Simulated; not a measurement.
**AlGaN₂: comparing deformations**

Computed with DFT r2SCAN, scalar-relativistic, plane waves, PAW. The runs took a 500 eV cutoff, a Γ-centred 12×12×6 mesh and Gaussian smearing (0.05 eV). No spin polarisation. Energies are free energies at this smearing, counted from the undisturbed cell; pressure is positive in compression.

Reference structure (as given, not relaxed at this level; it stands at -0.4 GPa, and it needn't be the usual structure):

```
Al Ga N
1.0
     3.14528    0.00000    0.00000
    -1.57264    2.72389    0.00000
     0.00000    0.00000    5.09689
Al Ga N
1 1 2
Direct
  0.00000 0.00000 0.99926
  0.66667 0.33333 0.49717
  0.66667 0.33333 0.11180
  0.00000 0.00000 0.62816
```

The cell is strained by ε times a Voigt pattern (xx, yy, zz, yz, xz, xy; engineering shear) with fractional coordinates fixed. τ = (1/V0) dE/dε comes from the stress tensor. Of each scan, only the three points used here are listed.

```
           pattern        ε  τ (GPa)
(0, 1, 0, 0, 0, 0)  -0.0250   -11.77
(0, 1, 0, 0, 0, 0)   0.0000     0.44
(0, 1, 0, 0, 0, 0)   0.0250    10.66
(1, 1, 0, 0, 0, 0)  -0.0250   -29.87
(1, 1, 0, 0, 0, 0)   0.0000     0.88
(1, 1, 0, 0, 0, 0)   0.0250    25.54
(0, 0, 1, 0, 0, 0)  -0.0150    -7.15
(0, 0, 1, 0, 0, 0)   0.0000     0.33
(0, 0, 1, 0, 0, 0)   0.0150     6.95
```

Which constants do the scans give, and which deformation costs least for the same size of strain tensor?

The slope dτ/dε at zero (parabola through three points) is pᵀCp: (0, 1, 0, 0, 0, 0) gives C22 = 449 GPa; (1, 1, 0, 0, 0, 0) gives C11 + C22 + 2 C12 = 1108 GPa; (0, 0, 1, 0, 0, 0) gives C33 = 470 GPa. The size of the strain tensor, ε:ε, is ε² times 1.0, 2.0, 1.0. Per unit of it the stiffnesses are 449, 554, 470 GPa, so (0, 1, 0, 0, 0, 0) is the softest of these: at ε:ε = (1 %)² the quadratic term costs 1.53 meV/atom against 1.89 for the stiffest. These are clamped-ion values.

Forces appear on the atoms along this scan, and letting them relax would lower the energy and soften the response.

Run times: 43 of the runs behind this (r2SCAN single point; inputs of 4 atoms) took 14 to 97 s of wall time each (median 28 s), on one thread of Arm Neoverse V2 or Intel Xeon at 2.5 GHz (Skylake/Cascade Lake). Launch command: `dft run input.yaml --threads 1 --pin off --max-ram 2560MiB --backend cpu --events-out ev --progress --plain --runs-dir out`. The hosts were shared, and the program was a development build.
